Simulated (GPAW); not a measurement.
Crystal: BeSe.

```
Se Be
1.0
     0.00000    2.53500    2.53500
     2.53500    0.00000    2.53500
     2.53500    2.53500    0.00000
Se Be
1 1
Direct
  0.75000 0.75000 0.75000
  0.00000 0.00000 0.00000
```

| Item | Value |
| --- | --- |
| Program | GPAW 26.7.0 |
| Task | relaxation of cell and atoms |
| Functional | revPBE |
| Potentials or basis | the program's PAW data sets (release 1.2.1) made for this functional |
| Cutoff | 800 eV |
| Basis | pw |
| k mesh | 9 × 9 × 9 |
| Occupations | fermi-dirac, width 0.05 eV |
| Spin | no spin polarisation |

At the start: pressure 7.7 GPa; volume 16.29 Å³/atom.

Question: How do energy, volume and symmetry change on relaxing?

Answer: Over 4 steps the energy falls by 34.2 meV/atom and the volume is 17.82 Å³/atom (+9.4 %); space group F-43m (No. 216, to 0.05 Å).

Step by step:
```
step  energy change (eV)  largest force (eV/Å)  pressure (GPa)  volume (Å³)
   1              0.0000                0.0000            7.68        32.58
   2             -0.0236                0.0000            6.05        33.13
   3             -0.0682                0.0000            0.42        35.44
   4             -0.0685                0.0000            0.03        35.63
```

Final structure:
```cif
data_structure
_symmetry_space_group_name_H-M 'P 1'
_symmetry_Int_Tables_number 1
_cell_length_a 3.6936
_cell_length_b 3.6936
_cell_length_c 3.6936
_cell_angle_alpha 60.000
_cell_angle_beta 60.000
_cell_angle_gamma 60.000
_cell_volume 35.63
loop_
_atom_site_label
_atom_site_type_symbol
_atom_site_fract_x
_atom_site_fract_y
_atom_site_fract_z
_atom_site_occupancy
Se1 Se 0.75000 0.75000 0.75000 1
Be1 Be 0.00000 0.00000 0.00000 1
```

Caveat: the real-space grid changes only in steps as the cell moves.

Time and hardware: the revPBE cell relaxation behind this (2 atoms in its input) took 35 s of wall time on one thread of Arm Neoverse V2. The host was shared with other jobs.
